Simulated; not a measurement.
# VO2 (Paramontroseite): field gradients as cell or settings change, part 3 of 4

More tests of how the quadrupolar parameters of VO2 (Paramontroseite) respond to changes of cell, atoms or settings. The cell is a structure deposited in the COD. Its positions were relaxed in an earlier run. Planned: z stretched by +2 %, ions relaxed; z stretched by +3 %, ions relaxed; functional LDA at the relaxed positions; functional PBEsol at the relaxed positions.

DFT, PBE, plane-wave PAW, default files, scalar-relativistic, frozen cores, as far as a step names no other. The steps go on from the part before.

### 4 Functional LDA at the relaxed positions

input.yaml

```yaml
crystal:
  lattice:
    - [9.39, 0.0, 0.0]
    - [0.0, 2.93, 0.0]
    - [0.0, 0.0, 4.89]
  atoms:
    - { symbol: V, position: [0.1390973074, 0.25, 0.0767755523], spin: 1.0 }
    - { symbol: V, position: [0.8609026926, 0.75, 0.9232244477], spin: 1.0 }
    - { symbol: V, position: [0.3609026926, 0.75, 0.5767755523], spin: 1.0 }
    - { symbol: V, position: [0.6390973074, 0.25, 0.4232244477], spin: 1.0 }
    - { symbol: O, position: [0.7702608775, 0.25, 0.1440126076] }
    - { symbol: O, position: [0.2297391225, 0.75, 0.8559873924] }
    - { symbol: O, position: [0.7297391225, 0.75, 0.6440126076] }
    - { symbol: O, position: [0.2702608775, 0.25, 0.3559873924] }
    - { symbol: O, position: [0.9690037501, 0.25, 0.7987313311] }
    - { symbol: O, position: [0.0309962499, 0.75, 0.2012686688] }
    - { symbol: O, position: [0.5309962499, 0.75, 0.2987313312] }
    - { symbol: O, position: [0.4690037501, 0.25, 0.7012686689] }
magnetization:
  spin_polarized: true
kpoints:
  mp_grid: { grid: [4, 12, 8] }
scf:
  occupations: { method: fermi_dirac, width: 0.05 }
hamiltonian:
  xc: lda
  pseudopotentials: { kind: paw, frozen_core: stored }
output:
  forces: true
  stress: true
  populations: true
  efg: { quadrupole_moments_barn: { V: -0.052, O: -0.02558 } }
  write_density: true
  write_potential: true
  elf: true
  volumetric_format: npy
```

Command:

```sh
$ dft run input.yaml --threads 4 --pin off --max-ram 8192MiB --backend cpu --events-out ev --progress --plain --runs-dir out
```

The log of the run:

```text
Warning: <dir> the record states the generating functional pbe (its physics header spells it `PBE`), which answers neither for hamiltonian.xc's functional nor for the lda family's, and the run keeps its frozen core as the file was made (hamiltonian.pseudopotentials.frozen_core says where one is remade) — results may be inconsistent (PPs are generated against a specific XC)
Warning: <dir> the record states the generating functional pbe (its physics header spells it `PBE`), which answers neither for hamiltonian.xc's functional nor for the lda family's, and the run keeps its frozen core as the file was made (hamiltonian.pseudopotentials.frozen_core says where one is remade) — results may be inconsistent (PPs are generated against a specific XC)
Warning: RAYON_NUM_THREADS=4 ignored (pool sized by the plan → 4); use --threads N
Engine: dft, x86_64-unknown-linux-gnu
Pseudopotentials: kind: paw
Pseudopotential: V, paw, valence charge 13, recommended cutoff 420 eV (normal), V.paw
Pseudopotential: O, paw, valence charge 6, recommended cutoff 420 eV (normal), O.paw
Functional definition: SPW92
  exchange = slater_x
  correlation = pw_c
Crystal: 12 atoms, lattice volume = 134.537 Å³
Basis set: ecut = 420 eV, 2607 PW (Γ)
Bands: 64, of which v1, the nominal top of the filled ones, is band 50 counted from 1 (49 counted from 0)
Symmetry: 8 space group operations
Space group: Pnma (ITA 62), of the structure as read, at distance tolerance 5.1e-5 Å
Magnetic group: BNS 62.441 (UNI 539), of the structure as read, at distance tolerance 5.1e-5 Å
k-points: 105 of 384
Non-local potential: V, projectors of the file, l = 0: 3, l = 1: 2, l = 2: 3, l = 3: 1
Non-local potential: O, projectors of the file, l = 0: 2, l = 1: 2, l = 2: 1
PAW form: soft (Blöchl's): semilocal exchange-correlation on the pseudo side does not see the compensation charge
PAW frozen core: V, as the file was generated: the input asks for it (`frozen_core: stored`)
PAW frozen core: O, as the file was generated: the input asks for it (`frozen_core: stored`)
PAW one-centre angular grid: V, 590 points (default); XC on 64 Gauss nodes
PAW one-centre angular grid: O, 110 points (default); XC on 64 Gauss nodes
Initial density: superposition of atomic densities (chi_scale 0.1, normalization cell, long waves kept (reshape's long-wave potential 0.03 eV rms))
Starting moments: Σ|m| = 4 μB on 4 of 12 sites
Initial wavefunctions: pseudopotential atomic-orbital guess
Functional: x = slater, c = lda
SCF iter   1: F=—  HF=-15892.199424 eV  |F-HF|=—  |Δ(HF+E_count)|=         —  Δρ=2.85e-2 (↑2.85e-2 ↓2.60e-2)  dr2=3.39e0  dr2_m=2.35e-1  M=3.999 μB ∫|m|=4.472 μB  β_m=0.30  ethr=3.10e-3  ⟨swp⟩=5.7  Hψ=46300  notcnv=0
Mixer restart at iter 1: flushing history
preconditioner: auto → Kerker (q_TF=auto, 2.597 Å⁻¹)  [metal: Δε(μ)=0.005 eV  Ē_g=9.534 eV  σ=0.050 eV  W_gap=0.02  n_scr=44 (ndim 8)  ℏωp=26.4 eV  f_vac=0.033  D(μ)=7.58/eV (n_scr^D=70)]
spin=Collinear: Kerker preconditioning applied to the charge; magnetization (m = ρ↑ − ρ↓) channel mixes plain (no charge-response kernel on spin).
SCF iter   2: F=—  HF=-15891.782691 eV  |F-HF|=—  |Δ(HF+E_count)|=   4.17e-1  Δρ=2.34e-2 (↑2.34e-2 ↓1.97e-2)  dr2=2.58e0  dr2_m=1.29e-1  M=3.999 μB ∫|m|=4.543 μB  β_m=0.65  ethr=3.10e-3  ⟨swp⟩=1.0  Hψ=15564  notcnv=0
SCF iter   3: F=—  HF=-15891.514860 eV  |F-HF|=—  |Δ(HF+E_count)|=   2.68e-1  Δρ=9.92e-3 (↑9.92e-3 ↓8.52e-3)  dr2=5.26e-1  dr2_m=3.53e-3  M=3.999 μB ∫|m|=4.685 μB  β_m=0.61  ethr=2.58e-3  ⟨swp⟩=2.8  Hψ=22502  notcnv=0  defer=397
SCF iter   4: F=—  HF=-15891.453798 eV  |F-HF|=—  |Δ(HF+E_count)|=   6.11e-2  Δρ=4.97e-3 (↑4.97e-3 ↓4.02e-3)  dr2=1.68e-1  dr2_m=3.11e-3  M=3.999 μB ∫|m|=4.712 μB  β_m=0.81  ethr=5.26e-4  ⟨swp⟩=2.8  Hψ=23710  notcnv=0  defer=417
SCF iter   5: F=—  HF=-15891.487929 eV  |F-HF|=—  |Δ(HF+E_count)|=   3.41e-2  Δρ=1.93e-3 (↑1.93e-3 ↓1.55e-3)  dr2=2.45e-2  dr2_m=1.82e-4  M=3.998 μB ∫|m|=4.671 μB  β_m=0.90  ethr=1.68e-4  ⟨swp⟩=2.0  Hψ=21478  notcnv=0  defer=417
SCF iter   6: F=—  HF=-15891.489273 eV  |F-HF|=—  |Δ(HF+E_count)|=   1.34e-3  Δρ=1.70e-3 (↑1.70e-3 ↓1.51e-3)  dr2=1.20e-2  dr2_m=4.76e-5  M=3.998 μB ∫|m|=4.665 μB  β_m=0.79  ethr=2.45e-5  ⟨swp⟩=2.1  Hψ=22558  notcnv=0  defer=417
SCF iter   7: F=—  HF=-15891.487675 eV  |F-HF|=—  |Δ(HF+E_count)|=   1.60e-3  Δρ=7.59e-4 (↑7.59e-4 ↓6.47e-4)  dr2=3.01e-3  dr2_m=9.62e-6  M=3.998 μB ∫|m|=4.661 μB  β_m=0.84  ethr=1.20e-5  ⟨swp⟩=2.0  Hψ=19207  notcnv=0  defer=417
SCF iter   8: F=—  HF=-15891.488074 eV  |F-HF|=—  |Δ(HF+E_count)|=   4.00e-4  Δρ=1.69e-4 (↑1.69e-4 ↓1.67e-4)  dr2=2.79e-4  dr2_m=5.25e-7  M=3.998 μB ∫|m|=4.660 μB  β_m=0.92  ethr=3.01e-6  ⟨swp⟩=2.0  Hψ=18240  notcnv=0  defer=417
SCF iter   9: F=—  HF=-15891.488065 eV  |F-HF|=—  |Δ(HF+E_count)|=   8.90e-6  Δρ=6.72e-5 (↑6.44e-5 ↓6.72e-5)  dr2=4.24e-5  dr2_m=4.17e-8  M=3.998 μB ∫|m|=4.659 μB  β_m=0.96  ethr=2.79e-7  ⟨swp⟩=2.3  Hψ=19188  notcnv=0  defer=417
SCF iter  10: F=—  HF=-15891.488063 eV  |F-HF|=—  |Δ(HF+E_count)|=   2.85e-6  Δρ=3.78e-5 (↑3.78e-5 ↓2.99e-5)  dr2=8.97e-6  dr2_m=3.97e-8  M=3.998 μB ∫|m|=4.659 μB  β_m=0.97  ethr=4.24e-8  ⟨swp⟩=2.5  Hψ=20661  notcnv=0  defer=417
SCF iter  11: F=—  HF=-15891.488062 eV  |F-HF|=—  |Δ(HF+E_count)|=   1.02e-6  Δρ=1.83e-5 (↑1.83e-5 ↓1.25e-5)  dr2=1.51e-6  dr2_m=1.60e-8  M=3.998 μB ∫|m|=4.659 μB  β_m=0.98  ethr=8.97e-9  ⟨swp⟩=2.7  Hψ=27140  notcnv=0  defer=417
SCF iter  12: F=—  HF=-15891.488062 eV  |F-HF|=—  |Δ(HF+E_count)|=   8.23e-9  Δρ=4.81e-6 (↑4.81e-6 ↓4.48e-6)  dr2=1.31e-7  dr2_m=5.14e-10  M=3.998 μB ∫|m|=4.659 μB  β_m=0.98  ethr=1.51e-9  ⟨swp⟩=2.1  Hψ=19342  notcnv=0  defer=417
SCF iter  13: F=-15891.488062 eV  HF=-15891.488062 eV  |F-HF|=1.46e-8  |Δ(HF+E_count)|=   1.14e-9  Δρ=1.77e-6 (↑1.77e-6 ↓1.67e-6)  dr2=1.74e-8  dr2_m=1.78e-11  M=3.998 μB ∫|m|=4.659 μB  ethr=1.00e-10  ⟨swp⟩=8.5  Hψ=78156  notcnv=0
SCF 1 converged in 13 iterations: F = -15891.488062 eV  dr2 = 1.74e-8
SCF converged after 13 iterations
Magnetization: 3.9984 μB (51.9992 up, 48.0008 down)
Absolute magnetization: 4.6601 μB (∫|ρ↑−ρ↓|, with the PAW one-centre terms)
Spin contamination: 0.0515 ħ² per cell (⟨S²⟩ above its minimum at these occupations)
Per-site moments (μB) at R_I (Å): [(0.7868029381485407, 0.7584922574636355), (0.7868029381485411, 0.7584922574636356), (0.7868029381485412, 0.7584922574636357), (0.7868029381485406, 0.7584922574636354), (-0.05153738381624748, 0.7584922574636354), (-0.05153738381624729, 0.7584922574636357), (-0.05153738381624748, 0.7584922574636356), (-0.05153738381624747, 0.7584922574636355), (-0.020724095262772226, 0.7769021623625928), (-0.02072409526277201, 0.7769021623625926), (-0.020724095262772062, 0.7769021623625927), (-0.02072409526277227, 0.7769021623625926)]
Free energy (F): -15891.488062 eV
Harris-Foulkes:  -15891.488062 eV  (|F-HF|=1.46e-8)
Internal energy: -15891.427008 eV  (E = F + TS)
E sigma→0 (E₀):  -15891.457535 eV
Entropy (-TS):   -0.061054 eV (-5.088 meV/atom)
Fermi energy:    8.754056 eV
--- Per-component energies (eV) ---
  E_band       = -1104.243500
  E_kinetic    = 2718.183811
  E_local      = -8681.645258  (includes V_loc(G=0)·N_el)
  E_nonlocal   = 187.216614
  E_hartree    = 3567.614269
  E_xc         = -1090.886791
  E_vxc        = -1396.962770  (∫ρ·V_xc dr)
  E_paw        = -5409.324154  (= ΣΔE_a)
  E_vpaw       = -1066.279767  (= ΣTr[D̂ρ^β])
  E_aug_tail   = 0.020509  (compensation charges beyond the density's cutoff)
  E_ewald      = -7182.606007
  E_smearing   = -0.061054  (= −TS)
  E_closure    = -0.000000  (closes the sum)
  Σ components = -15891.488062   (vs F -15891.488062, Δ=0.00e0)
--- Forces (eV/Å), atoms counted from 1 ---
  atom   1  V     -0.09563757     0.00000000     0.06266672
  atom   2  V      0.09563757     0.00000000    -0.06266672
  atom   3  V      0.09563757     0.00000000     0.06266672
  atom   4  V     -0.09563757     0.00000000    -0.06266672
  atom   5  O     -0.01242306     0.00000000    -0.01369332
  atom   6  O      0.01242306     0.00000000     0.01369332
  atom   7  O      0.01242306     0.00000000    -0.01369332
  atom   8  O     -0.01242306     0.00000000     0.01369332
  atom   9  O     -0.24494425     0.00000000     0.57795564
  atom  10  O      0.24494425     0.00000000    -0.57795564
  atom  11  O      0.24494425     0.00000000     0.57795564
  atom  12  O     -0.24494425     0.00000000    -0.57795564
  max |Σ_I F_I| component: 2.22e-16 eV/Å
--- Stress (GPa, compression-positive) ---
      -13.135128       0.000000       0.000000
        0.000000     -21.143346       0.000000
        0.000000       0.000000     -11.861440
  P = ⅓ Tr σ = -15.3800 GPa (-153.800 kbar)
--- PAW observables at the nuclei: V_zz in 10²¹ V/m², potentials from the cell's mean, atoms counted from 1 ---
  atom   1  V  V_zz =    +2.117216   η = 0.1544   by run symmetry: allowed   C_q = -2.6621 MHz
            electrostatic potential = -2687.921499 V   contact ρ = 65597.130681 e/Å³   contact ρ_s (e/Å³): all electrons -0.455326, valence +1.422292
  atom   2  V  V_zz =    +2.117216   η = 0.1544   by run symmetry: allowed   C_q = -2.6621 MHz
            electrostatic potential = -2687.921499 V   contact ρ = 65597.130681 e/Å³   contact ρ_s (e/Å³): all electrons -0.455326, valence +1.422292
  atom   3  V  V_zz =    +2.117216   η = 0.1544   by run symmetry: allowed   C_q = -2.6621 MHz
            electrostatic potential = -2687.921499 V   contact ρ = 65597.130681 e/Å³   contact ρ_s (e/Å³): all electrons -0.455326, valence +1.422292
  atom   4  V  V_zz =    +2.117216   η = 0.1544   by run symmetry: allowed   C_q = -2.6621 MHz
            electrostatic potential = -2687.921499 V   contact ρ = 65597.130681 e/Å³   contact ρ_s (e/Å³): all electrons -0.455326, valence +1.422292
  atom   5  O  V_zz =    -2.151559   η = 0.0594   by run symmetry: allowed   C_q = +1.3308 MHz
            electrostatic potential = -621.980045 V   contact ρ = 2125.624764 e/Å³   contact ρ_s (e/Å³): all electrons -0.100686, valence -0.206749
  atom   6  O  V_zz =    -2.151559   η = 0.0594   by run symmetry: allowed   C_q = +1.3308 MHz
            electrostatic potential = -621.980045 V   contact ρ = 2125.624764 e/Å³   contact ρ_s (e/Å³): all electrons -0.100686, valence -0.206749
  atom   7  O  V_zz =    -2.151559   η = 0.0594   by run symmetry: allowed   C_q = +1.3308 MHz
            electrostatic potential = -621.980045 V   contact ρ = 2125.624764 e/Å³   contact ρ_s (e/Å³): all electrons -0.100686, valence -0.206749
  atom   8  O  V_zz =    -2.151559   η = 0.0594   by run symmetry: allowed   C_q = +1.3308 MHz
            electrostatic potential = -621.980045 V   contact ρ = 2125.624764 e/Å³   contact ρ_s (e/Å³): all electrons -0.100686, valence -0.206749
  atom   9  O  V_zz =    -1.049174   η = 0.8564   by run symmetry: allowed   C_q = +0.6489 MHz
            electrostatic potential = -622.225112 V   contact ρ = 2126.519992 e/Å³   contact ρ_s (e/Å³): all electrons -0.047153, valence -0.091601
  atom  10  O  V_zz =    -1.049174   η = 0.8564   by run symmetry: allowed   C_q = +0.6489 MHz
            electrostatic potential = -622.225112 V   contact ρ = 2126.519992 e/Å³   contact ρ_s (e/Å³): all electrons -0.047153, valence -0.091601
  atom  11  O  V_zz =    -1.049174   η = 0.8564   by run symmetry: allowed   C_q = +0.6489 MHz
            electrostatic potential = -622.225112 V   contact ρ = 2126.519992 e/Å³   contact ρ_s (e/Å³): all electrons -0.047153, valence -0.091601
  atom  12  O  V_zz =    -1.049174   η = 0.8564   by run symmetry: allowed   C_q = +0.6489 MHz
            electrostatic potential = -622.225112 V   contact ρ = 2126.519992 e/Å³   contact ρ_s (e/Å³): all electrons -0.047153, valence -0.091601
--- Band table (eV; the first three rows and the last of 210) ---
  k-point 0 ↑: bands = ["-56.7080", "-56.7033", "-56.6950", "-56.6903", "-30.9300", "-30.8993", "-30.8621", "-30.8391", "-30.8231", "-30.7933", "-30.7908", "-30.7847", "-30.7736", "-30.7701", "-30.7623", "-30.7511", "-10.9602", "-10.3278", "-10.2066", "-9.6994", "-9.3591", "-9.1788", "-9.1224", "-9.0471", "1.3521", "1.8859", "1.9623", "2.1127", "2.7028", "2.8328", "2.9110", "3.0264", "3.0347", "3.2791", "3.3659", "3.5357", "4.2279", "4.6947", "4.8068", "4.8471", "5.1070", "5.2946", "5.6204", "5.7740", "5.7942", "6.5283", "6.5507", "6.5619", "8.1566", "8.1604", "8.5441", "8.6095", "8.8022", "8.8556", "8.9243", "9.1719", "9.3239", "9.4982", "9.8646", "10.2623", "10.7754", "11.5817", "12.0981", "12.2626"]
  k-point 1 ↑: bands = ["-56.7078", "-56.7035", "-56.6948", "-56.6904", "-30.9295", "-30.9023", "-30.8583", "-30.8387", "-30.8240", "-30.8002", "-30.7849", "-30.7843", "-30.7740", "-30.7701", "-30.7619", "-30.7515", "-10.9315", "-10.3450", "-10.1869", "-9.7127", "-9.3565", "-9.1943", "-9.1207", "-9.0643", "1.3683", "1.8649", "2.0373", "2.0842", "2.5823", "2.8701", "2.9165", "3.0196", "3.2082", "3.2827", "3.3583", "3.5711", "4.2167", "4.7072", "4.8630", "4.8708", "5.0801", "5.2820", "5.6375", "5.6627", "5.7696", "6.3338", "6.5046", "6.5179", "8.1972", "8.2311", "8.6411", "8.6597", "8.7832", "8.8241", "8.9106", "9.1295", "9.3626", "9.4644", "9.8372", "10.2284", "10.8198", "11.6385", "12.1162", "12.1912"]
  k-point 2 ↑: bands = ["-56.7073", "-56.7040", "-56.6943", "-56.6909", "-30.9279", "-30.9088", "-30.8497", "-30.8374", "-30.8263", "-30.8090", "-30.7831", "-30.7792", "-30.7752", "-30.7702", "-30.7606", "-30.7527", "-10.8507", "-10.3972", "-10.1306", "-9.7597", "-9.3411", "-9.2244", "-9.1274", "-9.1059", "1.4198", "1.7974", "2.0491", "2.1590", "2.5252", "2.9196", "2.9316", "3.0039", "3.2905", "3.3402", "3.3859", "3.7985", "4.2349", "4.7430", "4.9053", "4.9361", "5.0163", "5.2225", "5.4355", "5.6737", "5.7585", "5.9028", "6.3147", "6.4246", "8.3025", "8.3838", "8.7332", "8.7525", "8.7599", "8.8781", "8.9192", "9.0122", "9.3672", "9.4640", "9.7558", "10.1408", "10.9389", "11.7927", "11.9953", "12.1590"]
  k-point 104 ↓: bands = ["-55.6408", "-55.6408", "-55.6408", "-55.6408", "-30.0997", "-30.0997", "-30.0997", "-30.0997", "-29.8044", "-29.8044", "-29.8044", "-29.8044", "-29.7644", "-29.7644", "-29.7644", "-29.7644", "-9.6329", "-9.6329", "-9.6329", "-9.6329", "-9.3426", "-9.3426", "-9.3426", "-9.3426", "2.0304", "2.0304", "2.0304", "2.0304", "2.8976", "2.8976", "2.8976", "2.8976", "3.5154", "3.5154", "3.5154", "3.5154", "4.6716", "4.6716", "4.6716", "4.6716", "5.2296", "5.2296", "5.2296", "5.2296", "5.8701", "5.8701", "5.8701", "5.8701", "9.5984", "9.5984", "9.5984", "9.5984", "9.8976", "9.8976", "9.8976", "9.8976", "10.2922", "10.2922", "10.2922", "10.2922", "11.7883", "11.7883", "11.7883", "11.7883"]
--- Löwdin populations: 12 sites ---
  site symbol       q [e]    m [muB]
     0      V     11.6872     1.0827
     1      V     11.6872     1.0827
     2      V     11.6872     1.0827
     3      V     11.6872     1.0827
     4      O      6.6289    -0.0663
     5      O      6.6289    -0.0663
     6      O      6.6289    -0.0663
     7      O      6.6289    -0.0663
     8      O      6.5941    -0.0253
     9      O      6.5941    -0.0253
    10      O      6.5941    -0.0253
    11      O      6.5941    -0.0253
  spilling = 0.003592 (of n_electrons = 100.000000)
```

It took 18 s on 4 threads of AMD EPYC 9R45 (Zen 5), shared host; peak memory 1.4 GiB.

At the end: no gap over 0.1 eV on the mesh, largest force 0.628 eV/Å, pressure -15.4 GPa, net moment 4.00 μB.

Beside the values of step 2 (V_zz in 10²¹ V/m²):

```tsv
site	atoms	V_zz, changed cell	V_zz, LDA, rigid cores	η, changed cell	η, LDA, rigid cores	m, changed cell (μB)	m, LDA, rigid cores (μB)
V	1, 2, 3, …	2.54	2.12	0.39	0.15	0.82	0.79
O5	5, 6, 7, …	-2.35	-2.15	0.23	0.06	-0.07	-0.05
O9	9, 10, 11, …	-1.46	-1.05	0.67	0.86	-0.04	-0.02
```

The sizes of the gradients above 0.15 moved by 17 % in the median, 28 % at the site that moves most (small gradients counted from 0.15; O9, -1.46 to -1.05). The two runs have different cells, so this isn't the effect of the setting alone. 

(Continued in part 4 of 4.)
